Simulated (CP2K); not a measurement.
# MgTe (Fm-3m) in CP2K: equation of state

How stiff is MgTe in PBE, and what volume does it want? The cell is scaled to several volumes.

All numbers are computed with CP2K 2026.2; they aren't measurements. Logs are shortened: lines on timing, memory, paths and dates and some standing lists are left out, and cuts for length are marked.

## Step 1: The structure

The structure is cubic, space group Fm-3m (No. 225). Conventional cell: a = 5.945 Å, b = 5.945 Å, c = 5.945 Å, α = 90.00°, β = 90.00°, γ = 90.00°. Te (site symmetry m-3m) is surrounded by 6 Mg at 2.97 Å. Mg (site symmetry m-3m) is surrounded by 6 Te at 2.97 Å.

The cell comes from a database or a generator and needn't be the stable form of this composition.

## Step 2: Single point, PBE, 26.26 Å³/atom

mgte_eos.inp reads:

```
&GLOBAL
  PROJECT mgte_eos
  RUN_TYPE ENERGY_FORCE
  PRINT_LEVEL LOW
&END GLOBAL
&FORCE_EVAL
  METHOD QS
  STRESS_TENSOR ANALYTICAL
  &DFT
    BASIS_SET_FILE_NAME BASIS_MOLOPT_UZH
    POTENTIAL_FILE_NAME POTENTIAL_UZH
    &MGRID
      CUTOFF 1400
      REL_CUTOFF 60
      NGRIDS 4
    &END MGRID
    &QS
      METHOD GPW
      EPS_DEFAULT 1.0E-10
    &END QS
    &KPOINTS
      SCHEME MONKHORST-PACK 8 8 8
      GAMMA_CENTERED T
      SYMMETRY T
      SYMMETRY_BACKEND SPGLIB
    &END KPOINTS
    &SCF
      SCF_GUESS ATOMIC
      EPS_SCF 1.0E-6
      MAX_SCF 100
      ADDED_MOS 10
      CHOLESKY OFF
      EPS_EIGVAL 1.0E-7
      &DIAGONALIZATION ON
        ALGORITHM STANDARD
      &END DIAGONALIZATION
      &MIXING ON
        METHOD BROYDEN_MIXING
        ALPHA 0.4
        BETA 1.5
        NBUFFER 8
      &END MIXING
      &SMEAR ON
        METHOD FERMI_DIRAC
        ELECTRONIC_TEMPERATURE [K] 580.226
      &END SMEAR
    &END SCF
    &XC
      &XC_FUNCTIONAL PBE
      &END XC_FUNCTIONAL
    &END XC
    &PRINT
      &KPOINTS ON
      &END KPOINTS
      &MULLIKEN ON
      &END MULLIKEN
      &MO ON
        ENERGIES T
        OCCUPATION_NUMBERS T
        &EACH
          QS_SCF 0
        &END EACH
        ADD_LAST NUMERIC
      &END MO
    &END PRINT
  &END DFT
  &SUBSYS
    &CELL
      ABC 4.2036016329 4.2036016328 4.2036016328
      ALPHA_BETA_GAMMA 60.0000000006 60.0000000002 60.0000000000
      PERIODIC XYZ
    &END CELL
    &COORD
      Te  4.2036016328 2.4269505342 1.7161131804
      Mg  0.0000000000 0.0000000000 0.0000000000
    &END COORD
    &KIND Te
      BASIS_SET TZVP-MOLOPT-PBE-GTH-q6
      POTENTIAL GTH-PBE-q6
    &END KIND
    &KIND Mg
      BASIS_SET TZVP-MOLOPT-PBE-GTH-q10
      POTENTIAL GTH-PBE-q10
    &END KIND
    &PRINT
      &ATOMIC_COORDINATES ON
      &END ATOMIC_COORDINATES
      &CELL ON
      &END CELL
    &END PRINT
  &END SUBSYS
  &PRINT
    &FORCES ON
    &END FORCES
    &STRESS_TENSOR ON
    &END STRESS_TENSOR
  &END PRINT
&END FORCE_EVAL
```

Potentials or basis: POTENTIAL_UZH Te GTH-PBE-q6, Mg GTH-PBE-q10; TZVP-MOLOPT-PBE-GTH basis.

Command:

```bash
> OMP_NUM_THREADS=1 cp2k.psmp -i mgte_eos.inp -o mgte_eos.out
```

mgte_eos.out:

```text

 CP2K| version string:                                       CP2K version 2026.2
 CP2K| Input file name                                              mgte_eos.inp

 GLOBAL| Force Environment number                                              1
 GLOBAL| Basis set file name                                    BASIS_MOLOPT_UZH
 GLOBAL| Potential file name                                       POTENTIAL_UZH
 GLOBAL| MM Potential file name                                     MM_POTENTIAL
 GLOBAL| Coordinate file name                                      __STD_INPUT__
 GLOBAL| Method name                                                        CP2K
 GLOBAL| Project name                                                   mgte_eos
 GLOBAL| Run type                                                   ENERGY_FORCE
 GLOBAL| FFT library                                                       FFTW3
[... 8 lines left out ...]
 GLOBAL| CPU model name                                                  UNKNOWN

 CELL| Volume [angstrom^3]:                                            52.523016
 CELL| Vector a [angstrom]:       4.204     0.000     0.000   |a| =     4.203602
 CELL| Vector b [angstrom]:       2.102     3.640     0.000   |b| =     4.203602
 CELL| Vector c [angstrom]:       2.102     1.213     3.432   |c| =     4.203602
 CELL| Angle (b,c), alpha [degree]:                                    60.000000
 CELL| Angle (a,c), beta  [degree]:                                    60.000000
 CELL| Angle (a,b), gamma [degree]:                                    60.000000
 CELL| Numerically orthorhombic:                                              NO
 CELL| Periodicity                                                           XYZ

 CELL_REF| Volume [angstrom^3]:                                        52.523016
 CELL_REF| Vector a [angstrom     4.204     0.000     0.000   |a| =     4.203602
 CELL_REF| Vector b [angstrom     2.102     3.640     0.000   |b| =     4.203602
 CELL_REF| Vector c [angstrom     2.102     1.213     3.432   |c| =     4.203602
 CELL_REF| Angle (b,c), alpha [degree]:                                60.000000
 CELL_REF| Angle (a,c), beta  [degree]:                                60.000000
 CELL_REF| Angle (a,b), gamma [degree]:                                60.000000
 CELL_REF| Numerically orthorhombic:                                          NO
 CELL_REF| Periodicity                                                       XYZ
[... 10 lines left out ...]

  Total number of            - Atomic kinds:                                   2
                             - Atoms:                                          2
                             - Shell sets:                                     2
                             - Shells:                                        13
                             - Primitive Cartesian functions:                 11
                             - Cartesian basis functions:                     28
                             - Spherical basis functions:                     27

  Maximum angular momentum of- Orbital basis functions:                        2
                             - Local part of the GTH pseudopotential:          2
                             - Non-local part of the GTH pseudopotential:      4

 MODULE QUICKSTEP: ATOMIC COORDINATES IN ANGSTROM

   Atom Kind Element         X             Y             Z       Z(eff)     Mass
      1    1 Te   52      4.203602      2.426951      1.716113   6.0000 127.6000
      2    2 Mg   12      0.000000      0.000000      0.000000  10.0000  24.3050

 SCF PARAMETERS         Density guess:                                    ATOMIC
                        --------------------------------------------------------
                        max_scf:                                             100
[... 7 lines left out ...]
                        --------------------------------------------------------
                        level_shift [a.u.]:                             0.000000
                        added MOs                                        10    0
                        --------------------------------------------------------
                        Mixing method:                            BROYDEN_MIXING
[... 11 lines left out ...]
 *******************************************************************************
 BRILLOUIN| K-point scheme                                        Monkhorst-Pack
 BRILLOUIN| K-Point grid                                             8    8    8
 BRILLOUIN| Gamma-centered k-point mesh                                     ON
 BRILLOUIN| K-point symmetry accuracy                               0.100000E-05
 BRILLOUIN| K-Point point group symmetrization                                ON
 BRILLOUIN| Symmetry backend                                             SPGLIB
 BRILLOUIN| Symmetry reduction method                                    SPGLIB
 BRILLOUIN| Wavefunction type                                            COMPLEX
 BRILLOUIN| List of Kpoints [2 Pi/Bohr]                                       29
 BRILLOUIN| Number           Weight            X              Y              Z
 BRILLOUIN|     1           0.01562       -0.37500       -0.37500       -0.37500
 BRILLOUIN|     2           0.04688       -0.37500       -0.37500       -0.25000
 BRILLOUIN|     3           0.04688       -0.37500       -0.37500       -0.12500
 BRILLOUIN|     4           0.01172       -0.37500       -0.37500        0.00000
 BRILLOUIN|     5           0.04688       -0.37500       -0.37500        0.12500
 BRILLOUIN|     6           0.02344       -0.37500       -0.37500        0.25000
[... 21 lines left out ...]
 BRILLOUIN|    28           0.00781        0.00000        0.00000        0.50000
 BRILLOUIN|    29           0.00586        0.00000        0.50000        0.50000
 *******************************************************************************

 Extrapolation method: initial_guess

 Number of electrons:                                                         16
 Number of occupied orbitals:                                                  8
 Number of molecular orbitals:                                                18

 Number of orbital functions:                                                 27
 Number of independent orbital functions:                                     27

 SCF WAVEFUNCTION OPTIMIZATION

  Step     Update method      Time    Convergence         Total energy    Change
  ------------------------------------------------------------------------------
     1 NoMix/Diag. 0.40E+00    1.5     1.11449456       -71.7019174050 -7.17E+01
     2 Broy./Diag. 0.40E+00    1.8     0.02469369       -71.4976538182  2.04E-01
     3 Broy./Diag. 0.40E+00    1.8     0.09810845       -71.5464644686 -4.88E-02
     4 Broy./Diag. 0.40E+00    1.8     0.00806994       -71.5957971881 -4.93E-02
     5 Broy./Diag. 0.40E+00    1.8     0.00369840       -71.5766328780  1.92E-02
     6 Broy./Diag. 0.40E+00    1.8     0.00307037       -71.5519860836  2.46E-02
     7 Broy./Diag. 0.40E+00    1.8     0.00035201       -71.5442284745  7.76E-03
     8 Broy./Diag. 0.40E+00    1.9     0.00019016       -71.5440479344  1.81E-04
     9 Broy./Diag. 0.40E+00    1.9     0.00006111       -71.5439386601  1.09E-04
    10 Broy./Diag. 0.40E+00    1.9     0.00002265       -71.5436500803  2.89E-04
    11 Broy./Diag. 0.40E+00    1.9     0.00000963       -71.5438208097 -1.71E-04
    12 Broy./Diag. 0.40E+00    1.9     0.00000074       -71.5438871709 -6.64E-05

  *** SCF run converged in    12 steps ***

  Electronic density on regular grids:        -15.9999999839        0.0000000161
  Core density on regular grids:               15.9999999983       -0.0000000017
  Total charge density on r-space grids:        0.0000000144
  Total charge density g-space grids:           0.0000000144

  Overlap energy of the core charge distribution:               0.00000000000000
  Self energy of the core charge distribution:               -164.06227559111315
  Core Hamiltonian energy:                                     46.79758918333771
  Hartree energy:                                              56.17863654998470
  Exchange-correlation energy:                                -10.45782096226169
  Electronic entropic energy:                                  -0.00001635113276
  Fermi energy:                                                 0.18336379526064

  Total energy:                                               -71.54388717091612
  Total energy (extrapolated to T->0):                        -71.54387899534974

 MO| EIGENVALUES AND OCCUPATION NUMBERS FOR K POINT 1
 MO|
 MO|  Index      Eigenvalue [a.u.]        Eigenvalue [eV]             Occupation
 MO|      1              -2.630817             -71.588183               2.000000
 MO|      2              -1.409820             -38.363156               2.000000
 MO|      3              -1.409778             -38.362007               2.000000
 MO|      4              -1.409778             -38.362007               2.000000
 MO|      5              -0.211496              -5.755088               2.000000
 MO|      6               0.015278               0.415731               2.000000
[... 10 lines left out ...]
 MO|     17               0.900367              24.500235               0.000000
 MO|     18               0.900367              24.500240               0.000000
 MO| Sum:                                                              15.999979
 MO| E(Fermi):            0.183364 a.u.          4.989583 eV

 MO| EIGENVALUES AND OCCUPATION NUMBERS FOR K POINT 2
 MO|
 MO|  Index      Eigenvalue [a.u.]        Eigenvalue [eV]             Occupation
 MO|      1              -2.630818             -71.588199               2.000000
 MO|      2              -1.409815             -38.363023               2.000000
 MO|      3              -1.409780             -38.362060               2.000000
 MO|      4              -1.409780             -38.362054               2.000000
 MO|      5              -0.213513              -5.809975               2.000000
 MO|      6               0.032860               0.894160               2.000000
[... 283 lines left out ...]
 MO| EIGENVALUES AND OCCUPATION NUMBERS FOR K POINT 14
 MO|
 MO|  Index      Eigenvalue [a.u.]        Eigenvalue [eV]             Occupation
 MO|      1              -2.630818             -71.588191               2.000000
 MO|      2              -1.409816             -38.363057               2.000000
 MO|      3              -1.409788             -38.362278               2.000000
 MO|      4              -1.409781             -38.362093               2.000000
 MO|      5              -0.203401              -5.534835               2.000000
 MO|      6               0.027309               0.743112               2.000000
[... 10 lines left out ...]
 MO|     17               0.840476              22.870511               0.000000
 MO|     18               0.969718              26.387356               0.000000
 MO| Sum:                                                              16.000000
 MO| E(Fermi):            0.183364 a.u.          4.989583 eV

 [... the levels of further k-points ...]

 !-----------------------------------------------------------------------------!
                     Mulliken Population Analysis

 #  Atom  Element  Kind  Atomic population                           Net charge
       1     Te       1          6.892399                             -0.892399
       2     Mg       2          9.107601                              0.892399
 # Total charge                             16.000000                 -0.000000

 !-----------------------------------------------------------------------------!

 ENERGY| Total FORCE_EVAL ( QS ) energy [hartree]            -71.543891354806377

 FORCES| Atomic forces [hartree/bohr]
 FORCES|   Atom     x               y               z               |f|
 FORCES|      1 -7.89954920E-13 -1.32205923E-12  4.66487214E-13   1.60918604E-12
 FORCES|      2  1.03281994E-12  1.16313763E-12 -3.26059076E-13   1.58931454E-12
 FORCES| Sum     2.42865020E-13 -1.58921597E-13  1.40428139E-13
 FORCES| Total atomic force                                       3.22427595E-13

 STRESS| Analytical stress tensor [bar]
 STRESS|                        x                   y                   z
 STRESS|      x        1.99006276067E+04   1.30510346956E+02   9.23777884693E+01
 STRESS|      y        1.30510346956E+02   1.97496191261E+04   5.34104362922E+01
 STRESS|      z        9.23777884693E+01   5.34104362922E+01   1.97116474344E+04
 STRESS| 1/3 Trace                                             1.97872980557E+04
 STRESS| Determinant                                           7.74670539026E+12

 STRESS| Eigenvectors and eigenvalues of the analytical stress tensor [bar]
 STRESS|                        1                   2                   3
 STRESS| Eigenvalues   1.96739132696E+04   1.96743721963E+04   2.00136087013E+04
 STRESS|      x          -0.160632914705     -0.554262910849      0.816694369009
 STRESS|      y          -0.368943402192      0.801176650333      0.471165301078
 STRESS|      z           0.915465910175      0.225629343433      0.333186984574
```

Wall time 26 s (1 thread of Arm Neoverse V1, shared host); peak memory 0.72 GiB.

Results:

```yaml
Free_energy: -1946.8083 eV
Pressure: 2.0 GPa
Band_gap_on_the_k_mesh: 0.33 eV, indirect (least direct gap 2.09 eV)
Mulliken_charges: Te -0.89; Mg +0.89 e
```

Caveat: Mulliken charges move with the basis; spin-orbit coupling is left out, which moves the levels of the heavy elements; the basis of atomic orbitals isn't converged, which shifts pressures, moduli and gaps.

## Step 3: Single point, PBE, 25.74 Å³/atom (volume scaled by 0.98)

mgte_eos.inp, as its differences from that of step 2:

```diff
@@ -11,2 +11,3 @@
     POTENTIAL_FILE_NAME POTENTIAL_UZH
+    WFN_RESTART_FILE_NAME previous-RESTART.kp
     &MGRID
@@ -27,3 +28,3 @@
     &SCF
-      SCF_GUESS ATOMIC
+      SCF_GUESS RESTART
       EPS_SCF 1.0E-6
@@ -68,4 +69,4 @@
     &CELL
-      ABC 4.2036016329 4.2036016328 4.2036016328
-      ALPHA_BETA_GAMMA 60.0000000006 60.0000000002 60.0000000000
+      ABC 4.1753886913 4.1753886912 4.1753886913
+      ALPHA_BETA_GAMMA 60.0000000009 60.0000000005 60.0000000003
       PERIODIC XYZ
@@ -73,3 +74,3 @@
     &COORD
-      Te  4.2036016328 2.4269505342 1.7161131804
+      Te  4.1753886913 2.4106617848 1.7045952953
       Mg  0.0000000000 0.0000000000 0.0000000000
```

Potentials or basis: POTENTIAL_UZH Te GTH-PBE-q6, Mg GTH-PBE-q10; TZVP-MOLOPT-PBE-GTH basis.

Command:

```bash
> OMP_NUM_THREADS=1 cp2k.psmp -i mgte_eos.inp -o mgte_eos.out
```

It took 32 s on 1 thread of Arm Neoverse V1, shared host; peak memory 0.72 GiB.

The run converged. Its results:

| Quantity | Value |
| --- | --- |
| Free energy | -1946.7918 eV |
| Pressure | 3.1 GPa |
| Band gap on the k mesh | 0.34 eV, indirect (least direct gap 2.22 eV) |
| Mulliken charges | Te -0.90; Mg +0.90 e |

Caveat: Mulliken charges move with the basis; spin-orbit coupling is left out, which moves the levels of the heavy elements; the basis of atomic orbitals isn't converged, which shifts pressures, moduli and gaps.

## Step 4: Single point, PBE, 26.79 Å³/atom (volume scaled by 1.02)

mgte_eos.inp, as its differences from that of step 3:

```diff
@@ -69,4 +69,4 @@
     &CELL
-      ABC 4.1753886913 4.1753886912 4.1753886913
-      ALPHA_BETA_GAMMA 60.0000000009 60.0000000005 60.0000000003
+      ABC 4.2314408656 4.2314408656 4.2314408655
+      ALPHA_BETA_GAMMA 59.9999999996 59.9999999996 59.9999999999
       PERIODIC XYZ
@@ -74,3 +74,3 @@
     &COORD
-      Te  4.1753886913 2.4106617848 1.7045952953
+      Te  4.2314408656 2.4430235228 1.7274784996
       Mg  0.0000000000 0.0000000000 0.0000000000
```

Command:

```bash
> OMP_NUM_THREADS=1 cp2k.psmp -i mgte_eos.inp -o mgte_eos.out
```

Wall time 22 s (1 thread of Arm Neoverse V1, shared host); peak memory 0.72 GiB.

Results (log left out):

* Free energy: -1946.8180 eV
* Pressure: 1.0 GPa
* Band gap on the k mesh: 0.32 eV, indirect (least direct gap 1.97 eV)
* Mulliken charges: Te -0.88; Mg +0.88 e

Caveat: Mulliken charges move with the basis; spin-orbit coupling is left out, which moves the levels of the heavy elements; the basis of atomic orbitals isn't converged, which shifts pressures, moduli and gaps.

## Step 5: Single point, PBE, 25.21 Å³/atom (volume scaled by 0.96)

mgte_eos.inp, as its differences from that of step 4:

```diff
@@ -69,4 +69,4 @@
     &CELL
-      ABC 4.2314408656 4.2314408656 4.2314408655
-      ALPHA_BETA_GAMMA 59.9999999996 59.9999999996 59.9999999999
+      ABC 4.1467892411 4.1467892410 4.1467892410
+      ALPHA_BETA_GAMMA 60.0000000008 59.9999999998 59.9999999997
       PERIODIC XYZ
@@ -74,3 +74,3 @@
     &COORD
-      Te  4.2314408656 2.4430235228 1.7274784996
+      Te  4.1467892410 2.3941498845 1.6929196185
       Mg  0.0000000000 0.0000000000 0.0000000000
```

Command:

```bash
> OMP_NUM_THREADS=1 cp2k.psmp -i mgte_eos.inp -o mgte_eos.out
```

It took 27 s on 1 thread of Arm Neoverse V1, shared host; peak memory 0.71 GiB.

Results (log left out):

- Free energy: -1946.7677 eV
- Pressure: 4.3 GPa
- Band gap on the k mesh: 0.35 eV, indirect (least direct gap 2.32 eV)
- Mulliken charges: Te -0.91; Mg +0.91 e

Caveat: Mulliken charges move with the basis; spin-orbit coupling is left out, which moves the levels of the heavy elements; the basis of atomic orbitals isn't converged, which shifts pressures, moduli and gaps.

## Step 6: Single point, PBE, 27.31 Å³/atom (volume scaled by 1.04)

mgte_eos.inp, as its differences from that of step 5:

```diff
@@ -69,4 +69,4 @@
     &CELL
-      ABC 4.1467892411 4.1467892410 4.1467892410
-      ALPHA_BETA_GAMMA 60.0000000008 59.9999999998 59.9999999997
+      ABC 4.2589185243 4.2589185242 4.2589185242
+      ALPHA_BETA_GAMMA 60.0000000003 60.0000000003 60.0000000000
       PERIODIC XYZ
@@ -74,3 +74,3 @@
     &COORD
-      Te  4.1467892410 2.3941498845 1.6929196185
+      Te  4.2589185243 2.4588877564 1.7386962068
       Mg  0.0000000000 0.0000000000 0.0000000000
```

Potentials or basis: POTENTIAL_UZH Te GTH-PBE-q6, Mg GTH-PBE-q10; TZVP-MOLOPT-PBE-GTH basis.

Command:

```bash
> OMP_NUM_THREADS=1 cp2k.psmp -i mgte_eos.inp -o mgte_eos.out
```

It took 30 s on 1 thread of Arm Neoverse V1, shared host; peak memory 0.72 GiB.

It converged, with:

* Free energy: -1946.8215 eV
* Pressure: 0.1 GPa
* Band gap on the k mesh: 0.31 eV, indirect (least direct gap 1.86 eV)
* Mulliken charges: Te -0.88; Mg +0.88 e

Caveat: Mulliken charges move with the basis; spin-orbit coupling is left out, which moves the levels of the heavy elements; the basis of atomic orbitals isn't converged, which shifts pressures, moduli and gaps.

(Continued in part 2 of 2.)
